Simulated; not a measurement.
# Ti2Cd (I4/mmm): equation of state

Aim: energy against volume of Ti2Cd in PBE, for its equilibrium volume and stiffness.

Everything below comes from runs of the program. Logs are shortened: lines on timing, memory, paths and dates and some standing lists are left out, and cuts for length are marked.

## Step 1: The crystal as given

Symmetry: I4/mmm, No. 139, tetragonal system. Conventional cell: a = 2.865 Å, b = 2.865 Å, c = 13.420 Å, α = 90.00°, β = 90.00°, γ = 90.00°. Around Cd (site symmetry 4/mmm) lie 4 Cd at 2.87 Å and 8 Ti at 3.11 Å. Around Ti (site symmetry 4mm) lie 8 Ti at 2.84 to 2.87 Å and 4 Cd at 3.11 Å.

## Step 2: Single point, PBE, 17.26 Å³/atom (volume scaled by 0.94)

Contents of input.yaml:

```yaml
crystal:
  lattice:
    - [-1.4032571007, 1.4032571007, 6.5730227895]
    - [1.4032571007, -1.4032571007, 6.5730227895]
    - [1.4032571007, 1.4032571007, -6.5730227895]
  atoms:
    - { symbol: Cd, position: [0.0, 0.0, 0.0] }
    - { symbol: Ti, position: [0.676, 0.676, 0.0] }
    - { symbol: Ti, position: [0.324, 0.324, 0.0] }
hamiltonian:
  xc: pbe
  pseudopotentials: { kind: paw }
kpoints:
  mp_grid: { grid: [13, 13, 13] }
scf:
  occupations: { method: fermi_dirac, width: 0.05 }
output:
  forces: true
  stress: true
  eigenvalues: true
```

Potentials or basis: built-in PAW.

Launch:

```console
$ dft run input.yaml --threads 2 --pin off --max-ram 5120MiB --backend cpu --events-out ev --progress --plain --runs-dir out
```

The program printed:

```text
Warning: RAYON_NUM_THREADS=2 ignored (pool sized by the plan → 2); use --threads N
basis.fft_grid_basis auto: the FFT boxes are laid along the combinations [[1, 0, 1], [0, 1, 1], [0, 0, 1]] of the cell's own vectors, 2.807, 2.807 and 6.866 Å long. The dense box has 20×20×48 points. Along the cell's own vectors, as sized, it would have 48×48×48, 5.76 times as many. Of the 16 symmetry operations that the crystal satisfies within crystal.symmetry.tolerance (time reversal apart; of a slab, those that keep its plane) the dense box along the cell's own vectors carries 16, and the one as laid loses 12 of those. basis.fft_grid_basis: typed keeps the cell's own vectors: state it where this run's energies or levels are differenced outside the engine with another run's, or held beside a run that keeps those vectors.
Engine: dft, x86_64-unknown-linux-gnu
Pseudopotentials: kind: paw
Pseudopotential: Cd, paw, valence charge 20, recommended cutoff 420 eV (normal), Cd.paw
Pseudopotential: Ti, paw, valence charge 12, recommended cutoff 420 eV (normal), Ti.paw
Functional definition: PBE
  parameter kappa = 0.804
  parameter beta = 0.06672455060314922
  exchange = pbe_x(kappa = kappa, mu = beta*pi^2/3)
  correlation = pbe_c(beta = beta)
Crystal: 3 atoms, lattice volume = 51.773 Å³
Basis set: ecut = 420 eV, 1025 PW (Γ), FFT grids on a1+a3, a2+a3, a3, exchange–correlation on 40×40×96 points (8 copies of the dense FFT grid, shifted against one another)
Bands: 27, of which v1, the nominal top of the filled ones, is band 22 counted from 1 (21 counted from 0)
Symmetry: 16 space group operations
Space group: I4/mmm (ITA 139), of the structure as read, at distance tolerance 3.7e-5 Å
k-points: 196 of 2197
Non-local potential: Cd, projectors of the file, l = 0: 3, l = 1: 2, l = 2: 2, l = 3: 1
Non-local potential: Ti, projectors of the file, l = 0: 3, l = 1: 2, l = 2: 3, l = 3: 1
PAW form: soft (Blöchl's): semilocal exchange-correlation on the pseudo side does not see the compensation charge
PAW one-centre angular grid: Cd, 590 points (default); XC on 64 Gauss nodes
PAW one-centre angular grid: Ti, 590 points (default); XC on 64 Gauss nodes
Initial density: superposition of atomic densities (neutral atoms: chi_scale 0, normalization atom), corrected by the library's trained network
Initial wavefunctions: pseudopotential atomic-orbital guess
Functional: x = pbe(κ = 0.804, μ = 0.2195149727645171), c = pbe(β = 0.06672455060314922)
SCF iter   1: F=—  HF=-13253.949276 eV  |F-HF|=—  |Δ(HF+E_count)|=         —  Δρ=4.96e-3  dr2=2.98e-2  ethr=1.77e-3  ⟨swp⟩=3.7  Hψ=17820  notcnv=0
preconditioner: auto → Kerker (q_TF=auto, 2.655 Å⁻¹)  [metal: Δε(μ)=0.012 eV  Ē_g=6.778 eV  σ=0.050 eV  W_gap=0.06  n_scr=12 (ndim 8)  ℏωp=23.1 eV  f_vac=0.000  D(μ)=2.35/eV (n_scr^D=20)]
SCF iter   2: F=—  HF=-13253.948270 eV  |F-HF|=—  |Δ(HF+E_count)|=   1.01e-3  Δρ=2.89e-3  dr2=1.16e-2  ethr=6.78e-5  ⟨swp⟩=1.0  Hψ=6860  notcnv=0
SCF iter   3: F=—  HF=-13253.947437 eV  |F-HF|=—  |Δ(HF+E_count)|=   8.33e-4  Δρ=5.40e-4  dr2=5.67e-4  ethr=2.64e-5  ⟨swp⟩=1.9  Hψ=6008  notcnv=0
SCF iter   4: F=—  HF=-13253.947347 eV  |F-HF|=—  |Δ(HF+E_count)|=   8.97e-5  Δρ=2.00e-4  dr2=2.62e-5  ethr=1.29e-6  ⟨swp⟩=2.0  Hψ=6252  notcnv=0
SCF iter   5: F=—  HF=-13253.947431 eV  |F-HF|=—  |Δ(HF+E_count)|=   8.38e-5  Δρ=5.21e-5  dr2=1.88e-6  ethr=5.96e-8  ⟨swp⟩=2.0  Hψ=7183  notcnv=0
SCF iter   6: F=—  HF=-13253.947430 eV  |F-HF|=—  |Δ(HF+E_count)|=   3.48e-7  Δρ=1.61e-5  dr2=1.59e-7  ethr=4.27e-9  ⟨swp⟩=2.7  Hψ=9166  notcnv=0
SCF iter   7: F=-13253.947430 eV  HF=-13253.947430 eV  |F-HF|=1.50e-9  |Δ(HF+E_count)|=   3.21e-8  Δρ=3.00e-6  dr2=4.21e-9  ethr=2.27e-10  ⟨swp⟩=4.2  Hψ=16389  notcnv=0
SCF 1 converged in 7 iterations: F = -13253.947430 eV  dr2 = 4.21e-9
SCF converged after 7 iterations
Free energy (F): -13253.947430 eV
Harris-Foulkes:  -13253.947430 eV  (|F-HF|=1.50e-9)
Internal energy: -13253.929522 eV  (E = F + TS)
E sigma→0 (E₀):  -13253.938476 eV
Entropy (-TS):   -0.017909 eV (-5.970 meV/atom)
Fermi energy:    15.171352 eV
--- Per-component energies (eV) ---
  E_band       = -650.843199
  E_kinetic    = 1052.904423
  E_local      = -4567.019028  (includes V_loc(G=0)·N_el)
  E_nonlocal   = 47.459374
  E_hartree    = 2081.261386
  E_xc         = -374.379990
  E_vxc        = -469.250687  (∫ρ·V_xc dr)
  E_paw        = -6175.797865  (= ΣΔE_a)
  E_vpaw       = -877.461131  (= ΣTr[D̂ρ^β])
  E_aug_tail   = 0.000272  (compensation charges beyond the density's cutoff)
  E_ewald      = -5318.358094
  E_smearing   = -0.017909  (= −TS)
  E_closure    = 0.000000  (closes the sum)
  Σ components = -13253.947430   (vs F -13253.947430, Δ=0.00e0)
--- Forces (eV/Å), atoms counted from 1 ---
  atom   1  Cd     0.00000000     0.00000000     0.00000000
  atom   2  Ti     0.00000000     0.00000000    -0.03673092
  atom   3  Ti    -0.00000000     0.00000000     0.03673092
  max |Σ_I F_I| component: 3.47e-18 eV/Å
--- Stress (GPa, compression-positive) ---
        7.354255       0.000000       0.000000
        0.000000       7.354255       0.000000
        0.000000       0.000000       7.302896
  P = ⅓ Tr σ = 7.3371 GPa (73.371 kbar)
--- Band table (eV; the first three rows and the last of 196) ---
  k-point 0: bands = ["-87.6559", "-48.6797", "-48.6797", "-48.6483", "-41.5503", "-41.4152", "-17.9667", "-17.5892", "-17.5892", "-17.5128", "-17.4123", "-17.4123", "5.2642", "5.6916", "6.8412", "6.8412", "7.1600", "7.3210", "11.4467", "12.0051", "13.6339", "14.4172", "15.1831", "16.6837", "16.6837", "17.2385", "18.0565"]
  k-point 1: bands = ["-87.6553", "-48.6838", "-48.6836", "-48.6475", "-41.5394", "-41.4119", "-17.9565", "-17.6415", "-17.6179", "-17.4808", "-17.4451", "-17.4339", "5.3655", "5.8048", "6.7625", "6.7943", "7.0790", "7.5396", "11.7038", "12.1724", "13.7691", "14.5139", "15.2840", "16.5475", "16.8478", "16.9484", "17.7369"]
  k-point 2: bands = ["-87.6536", "-48.6950", "-48.6946", "-48.6455", "-41.5092", "-41.4028", "-17.9332", "-17.7198", "-17.6969", "-17.5280", "-17.4933", "-17.4568", "5.6615", "6.0657", "6.5752", "6.6658", "6.8369", "8.2359", "12.3991", "12.6357", "14.1379", "14.7656", "15.5556", "16.2312", "16.4991", "17.0923", "17.2009"]
  k-point 195: bands = ["-87.6556", "-48.6840", "-48.6793", "-48.6479", "-41.5446", "-41.4137", "-17.9593", "-17.6369", "-17.5841", "-17.4974", "-17.4394", "-17.4125", "5.3100", "5.7498", "6.7674", "6.8466", "7.1237", "7.8193", "9.8949", "13.1551", "13.7255", "15.1633", "15.3819", "16.4985", "16.6042", "17.1041", "17.8829"]
```

Run time: 5.4 s. Hardware: 2 threads of Intel Xeon at 2.70GHz, shared host; peak memory 0.52 GiB.

Results:

```
Free energy            : -13253.9474 eV
Pressure               : 7.3 GPa
Largest force          : 0.037 eV/Å
Band gap on the k mesh : none (metal or under the smearing width)
```

## Step 3: Single point, PBE, 17.62 Å³/atom (volume scaled by 0.96)

input.yaml, as its differences from that of step 2:

```diff
@@ -2,5 +2,5 @@
   lattice:
-    - [-1.4032571007, 1.4032571007, 6.5730227895]
-    - [1.4032571007, -1.4032571007, 6.5730227895]
-    - [1.4032571007, 1.4032571007, -6.5730227895]
+    - [-1.4131395186, 1.4131395186, 6.6193132075]
+    - [1.4131395186, -1.4131395186, 6.6193132075]
+    - [1.4131395186, 1.4131395186, -6.6193132075]
   atoms:
```

Potentials or basis: built-in PAW.

Launch:

```console
$ dft run input.yaml --threads 2 --pin off --max-ram 5120MiB --backend cpu --events-out ev --progress --plain --runs-dir out
```

It took 5.6 s on 2 threads of Intel Xeon at 2.70GHz, shared host; peak memory 0.52 GiB.

It converged, with:

* Free energy: -13253.9887 eV
* Pressure: 4.7 GPa
* Largest force: 0.043 eV/Å
* Band gap on the k mesh: none (metal or under the smearing width)

## Step 4: Single point, PBE, 17.99 Å³/atom (volume scaled by 0.98)

input.yaml, as its differences from that of step 3:

```diff
@@ -2,5 +2,5 @@
   lattice:
-    - [-1.4131395186, 1.4131395186, 6.6193132075]
-    - [1.4131395186, -1.4131395186, 6.6193132075]
-    - [1.4131395186, 1.4131395186, -6.6193132075]
+    - [-1.4228856164, 1.4228856164, 6.664965086]
+    - [1.4228856164, -1.4228856164, 6.664965086]
+    - [1.4228856164, 1.4228856164, -6.664965086]
   atoms:
@@ -20 +20,5 @@
   eigenvalues: true
+  write_density: true
+  write_potential: true
+  elf: true
+  volumetric_format: npy
```

Launch:

```console
$ dft run input.yaml --threads 2 --pin off --max-ram 5120MiB --backend cpu --events-out ev --progress --plain --runs-dir out
```

Wall time 9.7 s (2 threads of Intel Xeon at 2.70GHz, shared host); peak memory 0.54 GiB.

Results (log left out):

```
Free energy            : -13254.0130 eV
Pressure               : 2.4 GPa
Largest force          : 0.118 eV/Å
Band gap on the k mesh : none (metal or under the smearing width)
```

## Step 5: Single point, PBE, 18.36 Å³/atom

input.yaml, as its differences from that of step 4:

```diff
@@ -2,5 +2,5 @@
   lattice:
-    - [-1.4228856164, 1.4228856164, 6.664965086]
-    - [1.4228856164, -1.4228856164, 6.664965086]
-    - [1.4228856164, 1.4228856164, -6.664965086]
+    - [-1.4325, 1.4325, 6.71]
+    - [1.4325, -1.4325, 6.71]
+    - [1.4325, 1.4325, -6.71]
   atoms:
```

Launch:

```console
$ dft run input.yaml --threads 2 --pin off --max-ram 5120MiB --backend cpu --events-out ev --progress --plain --runs-dir out
```

Wall time 12 s (2 threads of Intel Xeon at 2.70GHz, shared host); peak memory 0.54 GiB.

It converged, with:

```yaml
Free_energy: -13254.0219 eV
Pressure: 0.3 GPa
Largest_force: 0.190 eV/Å
Band_gap_on_the_k_mesh: none (metal or under the smearing width)
```

## Step 6: Single point, PBE, 18.73 Å³/atom (volume scaled by 1.02)

input.yaml, as its differences from that of step 5:

```diff
@@ -2,5 +2,5 @@
   lattice:
-    - [-1.4325, 1.4325, 6.71]
-    - [1.4325, -1.4325, 6.71]
-    - [1.4325, 1.4325, -6.71]
+    - [-1.4419870314, 1.4419870314, 6.7544383811]
+    - [1.4419870314, -1.4419870314, 6.7544383811]
+    - [1.4419870314, 1.4419870314, -6.7544383811]
   atoms:
@@ -20,5 +20 @@
   eigenvalues: true
-  write_density: true
-  write_potential: true
-  elf: true
-  volumetric_format: npy
```

Potentials or basis: built-in PAW.

Launch:

```console
$ dft run input.yaml --threads 2 --pin off --max-ram 5120MiB --backend cpu --events-out ev --progress --plain --runs-dir out
```

The program printed:

```text
Warning: RAYON_NUM_THREADS=2 ignored (pool sized by the plan → 2); use --threads N
basis.fft_grid_basis auto: the FFT boxes are laid along the combinations [[1, 0, 1], [0, 1, 1], [0, 0, 1]] of the cell's own vectors, 2.884, 2.884 and 7.056 Å long. The dense box has 20×20×48 points. Along the cell's own vectors, as sized, it would have 48×48×48, 5.76 times as many. Of the 16 symmetry operations that the crystal satisfies within crystal.symmetry.tolerance (time reversal apart; of a slab, those that keep its plane) the dense box along the cell's own vectors carries 16, and the one as laid loses 12 of those. basis.fft_grid_basis: typed keeps the cell's own vectors: state it where this run's energies or levels are differenced outside the engine with another run's, or held beside a run that keeps those vectors.
Engine: dft, x86_64-unknown-linux-gnu
Pseudopotentials: kind: paw
Pseudopotential: Cd, paw, valence charge 20, recommended cutoff 420 eV (normal), Cd.paw
Pseudopotential: Ti, paw, valence charge 12, recommended cutoff 420 eV (normal), Ti.paw
Functional definition: PBE
  parameter kappa = 0.804
  parameter beta = 0.06672455060314922
  exchange = pbe_x(kappa = kappa, mu = beta*pi^2/3)
  correlation = pbe_c(beta = beta)
Crystal: 3 atoms, lattice volume = 56.179 Å³
Basis set: ecut = 420 eV, 1099 PW (Γ), FFT grids on a1+a3, a2+a3, a3, exchange–correlation on 40×40×96 points (8 copies of the dense FFT grid, shifted against one another)
Bands: 27, of which v1, the nominal top of the filled ones, is band 22 counted from 1 (21 counted from 0)
Symmetry: 16 space group operations
Space group: I4/mmm (ITA 139), of the structure as read, at distance tolerance 3.8e-5 Å
k-points: 196 of 2197
Non-local potential: Cd, projectors of the file, l = 0: 3, l = 1: 2, l = 2: 2, l = 3: 1
Non-local potential: Ti, projectors of the file, l = 0: 3, l = 1: 2, l = 2: 3, l = 3: 1
PAW form: soft (Blöchl's): semilocal exchange-correlation on the pseudo side does not see the compensation charge
PAW one-centre angular grid: Cd, 590 points (default); XC on 64 Gauss nodes
PAW one-centre angular grid: Ti, 590 points (default); XC on 64 Gauss nodes
Initial density: superposition of atomic densities (neutral atoms: chi_scale 0, normalization atom), corrected by the library's trained network
Initial wavefunctions: pseudopotential atomic-orbital guess
Functional: x = pbe(κ = 0.804, μ = 0.2195149727645171), c = pbe(β = 0.06672455060314922)
SCF iter   1: F=—  HF=-13254.016648 eV  |F-HF|=—  |Δ(HF+E_count)|=         —  Δρ=4.31e-3  dr2=1.38e-2  ethr=1.77e-3  ⟨swp⟩=3.5  Hψ=17803  notcnv=0
preconditioner: auto → Kerker (q_TF=auto, 2.619 Å⁻¹)  [metal: Δε(μ)=0.004 eV  Ē_g=6.503 eV  σ=0.050 eV  W_gap=0.02  n_scr=20 (ndim 8)  ℏωp=22.2 eV  f_vac=0.000  D(μ)=2.47/eV (n_scr^D=22)]
SCF iter   2: F=—  HF=-13254.016896 eV  |F-HF|=—  |Δ(HF+E_count)|=   2.48e-4  Δρ=2.45e-3  dr2=5.00e-3  ethr=3.14e-5  ⟨swp⟩=1.0  Hψ=6860  notcnv=0
SCF iter   3: F=—  HF=-13254.016959 eV  |F-HF|=—  |Δ(HF+E_count)|=   6.35e-5  Δρ=4.28e-4  dr2=2.69e-4  ethr=1.14e-5  ⟨swp⟩=2.0  Hψ=6085  notcnv=0
SCF iter   4: F=—  HF=-13254.016937 eV  |F-HF|=—  |Δ(HF+E_count)|=   2.28e-5  Δρ=1.45e-4  dr2=1.46e-5  ethr=6.12e-7  ⟨swp⟩=2.1  Hψ=6804  notcnv=0
SCF iter   5: F=—  HF=-13254.016992 eV  |F-HF|=—  |Δ(HF+E_count)|=   5.55e-5  Δρ=3.84e-5  dr2=1.09e-6  ethr=3.33e-8  ⟨swp⟩=2.0  Hψ=7206  notcnv=0
SCF iter   6: F=-13254.016992 eV  HF=-13254.016992 eV  |F-HF|=3.75e-8  |Δ(HF+E_count)|=   1.32e-7  Δρ=9.94e-6  dr2=7.70e-8  ethr=2.27e-10  ⟨swp⟩=2.5  Hψ=19195  notcnv=0
SCF 1 converged in 6 iterations: F = -13254.016992 eV  dr2 = 7.70e-8
SCF converged after 6 iterations
Free energy (F): -13254.016992 eV
Harris-Foulkes:  -13254.016992 eV  (|F-HF|=3.75e-8)
Internal energy: -13253.997646 eV  (E = F + TS)
E sigma→0 (E₀):  -13254.007319 eV
Entropy (-TS):   -0.019346 eV (-6.449 meV/atom)
Fermi energy:    13.749428 eV
--- Per-component energies (eV) ---
  E_band       = -711.731522
  E_kinetic    = 1047.546620
  E_local      = -4788.177919  (includes V_loc(G=0)·N_el)
  E_nonlocal   = 47.549494
  E_hartree    = 2162.466150
  E_xc         = -372.264892
  E_vxc        = -466.362865  (∫ρ·V_xc dr)
  E_paw        = -6175.603563  (= ΣΔE_a)
  E_vpaw       = -877.220031  (= ΣTr[D̂ρ^β])
  E_aug_tail   = 0.000249  (compensation charges beyond the density's cutoff)
  E_ewald      = -5175.513785
  E_smearing   = -0.019346  (= −TS)
  E_closure    = -0.000000  (closes the sum)
  Σ components = -13254.016992   (vs F -13254.016992, Δ=0.00e0)
--- Forces (eV/Å), atoms counted from 1 ---
  atom   1  Cd     0.00000000    -0.00000000     0.00000000
  atom   2  Ti     0.00000000    -0.00000000     0.25672139
  atom   3  Ti    -0.00000000    -0.00000000    -0.25672139
  max |Σ_I F_I| component: 3.47e-18 eV/Å
--- Stress (GPa, compression-positive) ---
       -1.569413       0.000000       0.000000
        0.000000      -1.569413      -0.000000
        0.000000       0.000000      -1.835559
  P = ⅓ Tr σ = -1.6581 GPa (-16.581 kbar)
--- Band table (eV; the first three rows and the last of 196) ---
  k-point 0: bands = ["-88.9071", "-49.9394", "-49.9394", "-49.9045", "-43.1294", "-43.0320", "-19.4926", "-19.2123", "-19.2123", "-19.1414", "-19.0745", "-19.0745", "4.2035", "4.6123", "5.5487", "5.5487", "5.8135", "6.2752", "10.2056", "10.5402", "12.3777", "13.1135", "13.7699", "15.1211", "15.1211", "15.6081", "16.3448"]
  k-point 1: bands = ["-88.9067", "-49.9423", "-49.9423", "-49.9040", "-43.1215", "-43.0296", "-19.4849", "-19.2495", "-19.2342", "-19.1198", "-19.0992", "-19.0911", "4.2913", "4.7023", "5.4842", "5.5100", "5.7485", "6.4874", "10.4452", "10.7024", "12.4933", "13.1976", "13.8586", "15.0012", "15.2685", "15.3605", "16.0646"]
  k-point 2: bands = ["-88.9056", "-49.9503", "-49.9501", "-49.9025", "-43.0997", "-43.0232", "-19.4679", "-19.3086", "-19.2948", "-19.1620", "-19.1370", "-19.1026", "4.5477", "4.9119", "5.3294", "5.4034", "5.5497", "7.1569", "11.0991", "11.1562", "12.8099", "13.4154", "14.0977", "14.7208", "14.9679", "15.4938", "15.5905"]
  k-point 195: bands = ["-88.9069", "-49.9425", "-49.9392", "-49.9042", "-43.1253", "-43.0309", "-19.4874", "-19.2469", "-19.2083", "-19.1311", "-19.0951", "-19.0746", "4.2436", "4.6586", "5.4886", "5.5531", "5.7833", "6.7565", "8.6148", "11.8869", "12.4536", "13.7448", "13.9149", "14.9630", "15.0567", "15.4941", "16.1921"]
```

Wall time 5.9 s (2 threads of Intel Xeon at 2.70GHz, shared host); peak memory 0.53 GiB.

Results:

```
Free energy            : -13254.0170 eV
Pressure               : -1.7 GPa
Largest force          : 0.257 eV/Å
Band gap on the k mesh : none (metal or under the smearing width)
```

## Step 7: Single point, PBE, 19.09 Å³/atom (volume scaled by 1.04)

input.yaml, as its differences from that of step 6:

```diff
@@ -2,5 +2,5 @@
   lattice:
-    - [-1.4419870314, 1.4419870314, 6.7544383811]
-    - [1.4419870314, -1.4419870314, 6.7544383811]
-    - [1.4419870314, 1.4419870314, -6.7544383811]
+    - [-1.451350846, 1.451350846, 6.7982995996]
+    - [1.451350846, -1.451350846, 6.7982995996]
+    - [1.451350846, 1.451350846, -6.7982995996]
   atoms:
@@ -20 +20,5 @@
   eigenvalues: true
+  write_density: true
+  write_potential: true
+  elf: true
+  volumetric_format: npy
```

Launch:

```console
$ dft run input.yaml --threads 2 --pin off --max-ram 5120MiB --backend cpu --events-out ev --progress --plain --runs-dir out
```

Run time: 8.7 s. Hardware: 2 threads of Intel Xeon at 2.70GHz, shared host; peak memory 0.55 GiB.

It converged, with:

| Quantity | Value |
| --- | --- |
| Free energy | -13253.9996 eV |
| Pressure | -3.4 GPa |
| Largest force | 0.320 eV/Å |
| Band gap on the k mesh | none (metal or under the smearing width) |

## Step 8: Single point, PBE, 19.46 Å³/atom (volume scaled by 1.06)

Contents of input.yaml:

```yaml
crystal:
  lattice:
    - [-1.4605953681, 1.4605953681, 6.8416020385]
    - [1.4605953681, -1.4605953681, 6.8416020385]
    - [1.4605953681, 1.4605953681, -6.8416020385]
  atoms:
    - { symbol: Cd, position: [0.0, 0.0, 0.0] }
    - { symbol: Ti, position: [0.676, 0.676, 0.0] }
    - { symbol: Ti, position: [0.324, 0.324, 0.0] }
hamiltonian:
  xc: pbe
  pseudopotentials: { kind: paw }
kpoints:
  mp_grid: { grid: [13, 13, 13] }
scf:
  occupations: { method: fermi_dirac, width: 0.05 }
output:
  forces: true
  stress: true
  eigenvalues: true
```

Launch:

```console
$ dft run input.yaml --threads 2 --pin off --max-ram 5120MiB --backend cpu --events-out ev --progress --plain --runs-dir out
```

Run time: 5.7 s. Hardware: 2 threads of Intel Xeon at 2.70GHz, shared host; peak memory 0.53 GiB.

The run converged. Its results:

```yaml
Free_energy: -13253.9709 eV
Pressure: -4.9 GPa
Largest_force: 0.380 eV/Å
Band_gap_on_the_k_mesh: none (metal or under the smearing width)
```

## Step 9: Equation of state, PBE

Potentials or basis: built-in PAW.

This step only gathers the single runs of the series.

Results:

```
Equilibrium volume                        : 18.41 Å³/atom
Bulk modulus at fixed shape and positions : 100 GPa
Pressure derivative of the bulk modulus   : 4.2
```

Energy against volume, from the lowest point:
```csv
volume (Å³/atom),energy (meV/atom)
17.258,24.83
17.625,11.06
17.992,2.97
18.359,0.00
18.726,1.65
19.093,7.45
19.461,17.01
```

Caveat: the cell was scaled at fixed shape and fractional positions, which overstates the stiffness of a crystal with free parameters, most of all of layers and chains.
